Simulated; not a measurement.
TiCd: how the axes shrink under pressure

TiCd, P4/nmm, a = 2.857 Å, c = 8.908 Å. The structure is a COD entry; whether it is the stable form wasn't checked. The program: PBEsol, PAW, 420 eV, Γ-centred 14×14×6 mesh on 4 atoms, Gaussian smearing 0.10 eV; no spin polarisation. Cell and atoms are relaxed at each pressure, and no other structure is tried, so the rows at high pressure may lie past a change of phase. y = 100 ln(c/c0) with c0 = 8.9084 Å, so nearly a change in per cent. The pressures are the targets, met within 0.03 GPa.

```
P (GPa) y  100 ln(a/a0)
   -1.0    0.43          0.34
    0.0    0.00          0.00
    1.0       ?             ?
    4.0   -1.46         -1.18
   12.0   -3.66         -3.12
   25.0   -6.42         -5.42
   50.0   -9.75         -8.79
   90.0  -13.32        -12.56
```

Task: Fit y = c1 P + c2 P² to the other rows, give the linear compressibility along c, and predict the missing y.

Result: Least squares on the rows shown. y = −0.2812 P + 0.001498 P². The linear compressibility along c is −c1/100 = 2.81 per TPa, against 2.39 along a from the same fit to the last column (its missing entry is -0.33): the crystal is softer along c at low pressure. The runs next to zero pressure give 3.95 and 3.28, so a parabola over the whole range misstates the start. With a term in P³ added, the coefficient of P becomes -0.3518, 25 % more, which shows how far this figure hangs on the form. At P = 1.0 the fit asked for gives -0.28. The run gave -0.37, so the fit is 0.09 too high, within the rms miss on the fitted rows (0.38): the form describes this series only roughly.

The mesh isn't the same in all rows (14×14×6, 16×16×6).

Timing: 8 of the runs behind this (inputs of 4 atoms) needed 81 s to 2.5 min of wall time each (median 1.9 min), on one thread of Arm Neoverse V1. Of these: PBEsol cell relaxation, 2.2 min. Launch command of the longest: `dft run input.yaml --threads 1 --pin off --max-ram 2560MiB --backend cpu --events-out ev --progress --plain --runs-dir out`. The hosts were shared, so the times are rough. The program was a development build.
